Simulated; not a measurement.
**TiRh: equation of state with PBEsol**

TiRh:

```
Rh Ti
1.0
     2.98800    0.00000    0.00000
     0.00000    2.98800    0.00000
     0.00000    0.00000    3.35000
Rh Ti
1 1
Direct
  0.00000 0.00000 0.00000
  0.50000 0.50000 0.50000
```

* Program: an electronic-structure code
* Task: equation of state
* Functional: PBEsol
* Potentials or basis: PseudoDojo stringent
* Cutoff: 1197 eV
* Density cutoff: 4789 eV
* k mesh: 9 × 9 × 8
* Occupations: fermi-dirac, width 0.05 eV
* Spin: no spin polarisation

```json
{"Equilibrium volume": "14.46 Å³/atom", "Bulk modulus at fixed shape and positions": "210 GPa", "Pressure derivative of the bulk modulus": "4.4"}
```

Energy against volume, from the lowest point:
```csv
volume (Å³/atom),energy (meV/atom)
14.057,7.12
14.356,0.00
14.656,1.28
14.955,10.08
15.254,25.61
15.553,47.13
15.852,74.02
```

All runs of the series together: 40 s on 2 threads of AMD EPYC 7R13 Processor (Zen 3), on a shared host.

Caveat: the cell was scaled at fixed shape and fractional positions, which overstates the stiffness of a crystal with free parameters, most of all of layers and chains.
